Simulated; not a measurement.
Runs of the program on CuI. The structure is hexagonal, space group P6_3mc (No. 186). Conventional cell: a = 4.310 Å, b = 4.310 Å, c = 7.090 Å, α = 90.00°, β = 90.00°, γ = 120.00°. I (site symmetry 3m) has 4 Cu at 2.62 to 2.73 Å as nearest neighbours. Cu (site symmetry 3m) is surrounded by 4 I at 2.62 to 2.73 Å. Measurements of this composition are mostly on another form, of space group No. 216.

| task | level | cutoff (eV) | basis error allowed | gap on the mesh (eV) | pressure (GPa) | largest force (eV/Å) |
| --- | --- | --- | --- | --- | --- | --- |
| band structure | PBEsol | 263 | 0.002 eV/atom | 0.99 | -3.2 | 0.13 |
| band structure | LDA | 263 | 0.002 eV/atom | 0.92 | (d) | (b) |
| single point | PBE | 284 | 0.001 eV/atom | (a) | -0.4 | 0.15 |
| band structure | r2SCAN | 263 | 0.002 eV/atom | 1.59 | (c) | 0.14 |

Alike in all rows: potentials or basis all-electron LAPW, scalar-relativistic; no spin polarisation; cell as given; k mesh 7 × 7 × 4; smearing fermi-dirac 0.05 eV.

Q: Fill in the values left out.

A: (a) 1.10; (b) 0.11; (c) -1.6; (d) -5.0.

Caveats: spin-orbit coupling is left out, which moves the levels of the heavy elements.

A k mesh can miss the band edges, and the runs leave out spin-orbit coupling on I.

Wall-clock times with 4 atoms in the input: LDA band structure, 54 s; PBEsol band structure, 55 s; r2SCAN band structure, 57 s; PBE single point, 57 s. They ran on 2 threads of Arm Neoverse V1. This isn't a like-for-like benchmark. The hosts were shared, and the program was a development build.
